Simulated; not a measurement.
## CaGaSnH: levels along high-symmetry lines

```
Ca Ga Sn H
1.0
     4.38520    0.00000    0.00000
    -2.19260    3.79769    0.00000
     0.00000    0.00000    4.96790
Ca Ga Sn H
1 1 1 1
Direct
  0.33333 0.66667 0.00000
  0.00000 0.00000 0.61640
  0.66667 0.33333 0.44650
  0.00000 0.00000 0.96400
```

Atoms are numbered in the order listed.

The geometry is COD entry 4124019, unchecked; take it as a test cell.

Spin–orbit coupling is left out, though it moves levels of the heavy atoms by tenths of an eV or more.

Level of theory: DFT, LDA, all-electron LAPW, scalar-relativistic.

The runs use a Γ-centred 8×8×6 k mesh, Fermi–Dirac smearing of 0.02 eV, basis error target 0.5 meV/atom, no spin polarisation.

Points in fractions of the reciprocal vectors of this cell: Γ (0, 0, 0), M (0.5, 0, 0), K (0.333, 0.333, 0), A (0, 0, 0.5), L (0.5, 0, 0.5), H (0.333, 0.333, 0.5). The path runs Γ–M–K–Γ–A–L–H–A–L. Energies are in eV from the top of the valence band; (×n) counts levels within 4 meV of each other, which need not be degenerate by symmetry.

Question: Is there a gap, and where are the band edges?

Answer: 0.17 eV, indirect from A (0, 0, 0.5) to K (0.333, 0.333, 0) (so small a gap may close at points that the mesh and path miss).

Question: List the levels between -5 and 3 eV at the symmetry points.

Answer: 
Γ: -2.41, -0.75 (×2), 0.78, 2.52 (×2), 2.61, 2.81 (×2)
M: -3.43, -1.81, -1.36, 0.36, 1.03, 1.86, 2.04
K: -4.00, -2.97, -1.01, 0.17, 1.96, 2.45
A: -0.35, 0.00 (×2), 0.58, 0.99 (×2), 1.98 (×2), 2.63
L: -4.84, -2.44, -1.96, 0.98, 1.91, 2.94
H: -4.69, -3.37, -2.17, 0.74, 2.77, 2.83, 3.00

The run behind this (4 atoms in its input) took 2.9 min on one thread of Intel Xeon Platinum 8259CL (Skylake/Cascade Lake), with a peak memory of 0.73 GiB. The command was `dft run input.yaml --threads 1 --pin off --max-ram 4096MiB --backend cpu --events-out ev --progress --plain --runs-dir out`. The host was shared with other jobs. The program was a development build.
